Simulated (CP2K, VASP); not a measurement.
This is a calculation of C (Carbon) for VASP 6.6.1. 

File INCAR:

```
ALGO = Normal ; EDIFF = 1E-6
ENCUT = 520 ; GGA = PE
ISIF = 2 ; ISMEAR = 0
LASPH = True ; LCHARG = True
LELF = True ; LREAL = False
LVHAR = True ; LWAVE = False
NELM = 60 ; PREC = Accurate
SIGMA = 0.011
```

The input KPOINTS:

```
k-points
0
Gamma
  12 12 4
```

File POSCAR:

```
C
1.0
    2.5221000000      0.0000000000      0.0000000000
   -1.2610500000      2.1842026709      0.0000000000
    0.0000000000      0.0000000000      8.2371000000
C
8
Direct
    0.6666666667      0.3333333333      0.8437500000
    0.3333333333      0.6666666667      0.3437500000
    0.6666666667      0.3333333333      0.6562500000
    0.3333333333      0.6666666667      0.1562500000
    0.0000000000      0.0000000000      0.9062500000
    0.0000000000      0.0000000000      0.4062500000
    0.0000000000      0.0000000000      0.5937500000
    0.0000000000      0.0000000000      0.0937500000
```

Potentials or basis: VASP PAW PBE potentials, release 64 (C).

Command:

```sh
$ cat potpaw_PBE.64/C/POTCAR > POTCAR
$ mpirun -np 1 vasp_std > vasp.out
```

Question: What does the same run look like in CP2K 2026.2? Potentials or basis there: POTENTIAL_UZH C GTH-PBE-q4; TZVP-MOLOPT-PBE-GTH basis.

Answer: As run (cutoffs and basis follow the program's own potentials, and thresholds, step limits or extra output files can differ):

Contents of c_scf.inp:

```
&GLOBAL
  PROJECT c_scf
  RUN_TYPE ENERGY_FORCE
  PRINT_LEVEL LOW
&END GLOBAL
&FORCE_EVAL
  METHOD QS
  STRESS_TENSOR ANALYTICAL
  &DFT
    BASIS_SET_FILE_NAME BASIS_MOLOPT_UZH
    POTENTIAL_FILE_NAME POTENTIAL_UZH
    &MGRID
      CUTOFF 450
      REL_CUTOFF 60
      NGRIDS 4
    &END MGRID
    &QS
      METHOD GPW
      EPS_DEFAULT 1.0E-10
    &END QS
    &KPOINTS
      SCHEME MONKHORST-PACK 12 12 4
      GAMMA_CENTERED T
      SYMMETRY T
      SYMMETRY_BACKEND SPGLIB
    &END KPOINTS
    &SCF
      SCF_GUESS ATOMIC
      EPS_SCF 1.0E-6
      MAX_SCF 100
      ADDED_MOS 22
      CHOLESKY OFF
      EPS_EIGVAL 1.0E-7
      &DIAGONALIZATION ON
        ALGORITHM STANDARD
      &END DIAGONALIZATION
      &MIXING ON
        METHOD BROYDEN_MIXING
        ALPHA 0.4
        BETA 1.5
        NBUFFER 8
      &END MIXING
      &SMEAR ON
        METHOD GAUSSIAN
        SIGMA [eV] 0.011
      &END SMEAR
    &END SCF
    &XC
      &XC_FUNCTIONAL
        &GGA_X_PBE
        &END GGA_X_PBE
        &GGA_C_PBE
        &END GGA_C_PBE
      &END XC_FUNCTIONAL
    &END XC
    &PRINT
      &KPOINTS ON
      &END KPOINTS
      &MULLIKEN ON
      &END MULLIKEN
      &MO ON
        ENERGIES T
        OCCUPATION_NUMBERS T
        &EACH
          QS_SCF 0
        &END EACH
        ADD_LAST NUMERIC
      &END MO
    &END PRINT
  &END DFT
  &SUBSYS
    &CELL
      ABC 2.5221000000 2.5221000000 8.2371000000
      ALPHA_BETA_GAMMA 90.0000000000 90.0000000000 119.9999999998
      PERIODIC XYZ
    &END CELL
    &COORD
      C   1.2610500001 0.7280675569 6.9500531250
      C   -0.0000000001 1.4561351140 2.8315031250
      C   1.2610500001 0.7280675569 5.4055968750
      C   -0.0000000001 1.4561351140 1.2870468750
      C   0.0000000000 0.0000000000 7.4648718750
      C   0.0000000000 0.0000000000 3.3463218750
      C   0.0000000000 0.0000000000 4.8907781250
      C   0.0000000000 0.0000000000 0.7722281250
    &END COORD
    &KIND C
      BASIS_SET TZVP-MOLOPT-PBE-GTH-q4
      POTENTIAL GTH-PBE-q4
    &END KIND
    &PRINT
      &ATOMIC_COORDINATES ON
      &END ATOMIC_COORDINATES
      &CELL ON
      &END CELL
    &END PRINT
  &END SUBSYS
  &PRINT
    &FORCES ON
    &END FORCES
    &STRESS_TENSOR ON
    &END STRESS_TENSOR
  &END PRINT
&END FORCE_EVAL
```

Potentials or basis: POTENTIAL_UZH C GTH-PBE-q4; TZVP-MOLOPT-PBE-GTH basis.

Command:

```sh
$ OMP_NUM_THREADS=1 cp2k.psmp -i c_scf.inp -o c_scf.out
```

Both were run:

|  | VASP | CP2K |
| --- | --- | --- |
| Pressure | 2.9 GPa | 4.3 GPa |
| Largest force | 0.329 eV/Å | 0.339 eV/Å |

The two runs disagree by more than potentials and bases usually give (in gap, levels, pressure or energy); the cause wasn't traced.

Pressure is positive in compression.

Wall times: PBE single point in CP2K, 2 min on one thread of Arm Neoverse V2. Each time covers all that its run computed. The hosts were shared with other jobs, which can slow a run.
